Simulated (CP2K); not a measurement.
SiO2:

```
CELL_PARAMETERS angstrom
4.91656 0.00000 0.00000
-2.45828 4.25786 0.00000
0.00000 0.00000 5.43163
ATOMIC_POSITIONS crystal
Si 0.46880 0.00000 0.66667
Si 0.53120 0.53120 0.00000
Si 0.00000 0.46880 0.33333
O 0.73144 0.14454 0.45218
O 0.85546 0.58690 0.11885
O 0.41310 0.26856 0.78551
O 0.26856 0.41310 0.21449
O 0.58690 0.85546 0.88115
O 0.14454 0.73144 0.54782
```

The cell comes from a database or a generator and needn't be the stable form of this composition.

Base run:

```yaml
Program: CP2K 2026.2
Functional: LDA
Potentials_or_basis: POTENTIAL_UZH Si GTH-PBE-q4, O GTH-PBE-q6; DZVP-MOLOPT-PBE-GTH basis
Density_cutoff: 11565 eV
k_mesh: 5 × 5 × 4
Occupations: fermi-dirac, width 0.05 eV
Spin: no spin polarisation
```

Its results: band gap on the k mesh 6.31 eV, indirect (least direct gap 6.63 eV); pressure 4.0 GPa; largest force 0.427 eV/Å.

Question: After a change of settings the same cell gave: band gap on the k mesh 6.53 eV, indirect (least direct gap 6.83 eV); pressure 5.5 GPa; largest force 0.360 eV/Å. Which change was it?
A. functional from LDA to SCAN
B. functional from LDA to vdW-DF-cx
C. functional from LDA to PBE
D. functional from LDA to BLYP

Answer: C.

PBE binds less tightly than LDA, so the same cell stands under more pressure.

Caveats: an odd mesh through Γ misses points on the zone boundary, where band edges often lie; the basis of atomic orbitals isn't converged, which shifts pressures, moduli and gaps; the potentials were made for another functional, which shifts forces and pressure (some runs).

Not every run made on this cell is shown here.

Run times: 7 timed runs behind this (inputs of 9 atoms) needed 1.7 to 4.8 min of wall time each (median 2 min), on one thread of Intel Xeon 6975P-C (Granite Rapids). For example: LDA single point, 1.7 min; PBE single point, 1.9 min; vdW-DF-cx single point, 2 min; BLYP single point, 2.2 min; SCAN single point, 4.8 min. Launch command: `OMP_NUM_THREADS=1 cp2k.psmp -i sio2_scf.inp -o sio2_scf.out`. This isn't a like-for-like benchmark. The hosts were shared, so the times are rough.
